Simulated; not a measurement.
The system is ZrSnTe.

```
CELL_PARAMETERS angstrom
4.09708 0.00000 0.00000
0.00000 4.09708 0.00000
0.00000 0.00000 8.78584
ATOMIC_POSITIONS crystal
Te 0.00000 0.50000 0.38059
Te 0.50000 0.00000 0.61941
Sn 0.50000 0.50000 0.00000
Sn 0.00000 0.00000 0.00000
Zr 0.00000 0.50000 0.73643
Zr 0.50000 0.00000 0.26357
```

The cell comes from a database or a generator and needn't be the stable form of this composition.

- Program: an electronic-structure code
- Task: relaxation of cell and atoms
- Functional: PBEsol
- Potentials or basis: built-in PAW
- Cutoff: 420 eV (not typed: the program's choice for these potentials)
- k mesh: 7 × 7 × 3
- Occupations: fermi-dirac, width 0.05 eV
- Spin: no spin polarisation

At the start: volume 24.58 Å³/atom.

Task: How do energy, volume and symmetry change on relaxing?

Result: It ends after 5 steps and the volume is 23.66 Å³/atom (-3.8 %); space group P4/nmm (No. 129, to 0.05 Å).

Step by step:
| step | energy change (eV) | largest force (eV/Å) | volume (Å³) |
| --- | --- | --- | --- |
| 1 | 0.0000 | 0.0501 | 147.48 |
| 2 | -0.0597 | 0.0151 | 142.39 |
| 3 | -0.0602 | 0.0347 | 141.87 |
| 4 | -0.0604 | 0.0016 | 141.93 |
| 5 | -0.0592 | 0.0016 | 141.93 |

Final structure:
```
Te Sn Zr
1.0
     4.04362    0.00000    0.00000
     0.00000    4.04362    0.00000
     0.00000    0.00000    8.68056
Te Sn Zr
2 2 2
Direct
  0.00000 0.50000 0.38172
  0.50000 0.00000 0.61828
  0.50000 0.50000 0.00000
  0.00000 0.00000 0.00000
  0.00000 0.50000 0.73554
  0.50000 0.00000 0.26446
```

Caveat: the plane-wave basis is chosen anew once the cell has moved, so the energies of steps on either side of that aren't comparable; the PAW data sets come from PBE, with cores solved anew for the run's functional, which leaves a small shift of forces and pressure.

Run time: a run of the PBEsol cell relaxation behind this (6 atoms in its input) took 48 s of wall time on one thread of Intel Xeon at 2.3 GHz, with a peak memory of 0.54 GiB. Command: `dft run input.yaml --threads 1 --pin off --max-ram 3584MiB --backend cpu --events-out ev --progress --plain --runs-dir out`. The host was shared, and the program was a development build.
